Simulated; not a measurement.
An input and the part of its output that reports the observables at the nuclei.

The start is a COD entry (perhaps calculated rather than measured).

```yaml
crystal:
  lattice:
    - [5.1487, 0.0, 0.0]
    - [0.0, 5.2023, 0.0]
    - [-0.8477618041, 0.0, 5.2551587544]
  atoms:
    - { symbol: Zr, position: [0.2762, 0.0397, 0.209] }
    - { symbol: Zr, position: [0.7238, 0.5397, 0.291] }
    - { symbol: Zr, position: [0.7238, 0.9603, 0.791] }
    - { symbol: Zr, position: [0.2762, 0.4603, 0.709] }
    - { symbol: O, position: [0.449, 0.7559, 0.4792] }
    - { symbol: O, position: [0.551, 0.2559, 0.0208] }
    - { symbol: O, position: [0.551, 0.2441, 0.5208] }
    - { symbol: O, position: [0.449, 0.7441, 0.9792] }
    - { symbol: O, position: [0.0694, 0.3315, 0.3463] }
    - { symbol: O, position: [0.9306, 0.8315, 0.1537] }
    - { symbol: O, position: [0.9306, 0.6685, 0.6537] }
    - { symbol: O, position: [0.0694, 0.1685, 0.8463] }
kpoints:
  mp_grid: { grid: [4, 4, 4] }
scf:
  occupations: { method: fermi_dirac, width: 0.02 }
hamiltonian:
  xc: pbe
  pseudopotentials: { kind: paw, frozen_core: stored }
output:
  forces: true
  stress: true
  populations: true
  efg: { quadrupole_moments_barn: { Zr: -0.176, O: -0.02558 } }
  write_density: true
  write_potential: true
  elf: true
  volumetric_format: npy
relax:
  f_tol: 0.02
  max_steps: 60
```

```sh
dft run input.yaml --threads 1 --pin off --max-ram 3072MiB --backend cpu --events-out ev --progress --plain --runs-dir out
```

The run relaxes the ions first, and the block belongs to the relaxed positions.

Of the output, the block on the nuclei alone is shown; the set-up, the SCF iterations, energies, forces and stress are cut. One atom of each set with nearly equal values is shown.

```
--- PAW observables at the nuclei: V_zz in 10²¹ V/m², potentials from the cell's mean, atoms counted from 1 ---
  atom   1  Zr V_zz =    +5.352160   η = 0.1321   by run symmetry: allowed   C_q = -22.7770 MHz
            electrostatic potential = -5925.473309 V   contact ρ = none
  atom   5  O  V_zz =    +1.113970   η = 0.7548   by run symmetry: allowed   C_q = -0.6890 MHz
            electrostatic potential = -627.382972 V   contact ρ = none
  atom   9  O  V_zz =    +1.072982   η = 0.8097   by run symmetry: allowed   C_q = -0.6637 MHz
            electrostatic potential = -627.855240 V   contact ρ = none
```

The relaxation (6 steps) took 39 s of wall time (38 s of CPU time) and 0.58 GiB at its peak, on 1 thread of AMD EPYC 9R14 (Zen 4) (x86_64; 16 cores open to the job, memory cap 3.0 GiB, no GPU), a shared host with a load of 0.2 a core.

At this cell the principal stresses reach 6 GPa in size with PBE, which can matter for small gradients. Without spin–orbit coupling (the program notes it for Zr) the gradients can shift by some per cent, and by up to a factor of two, as the program warns.
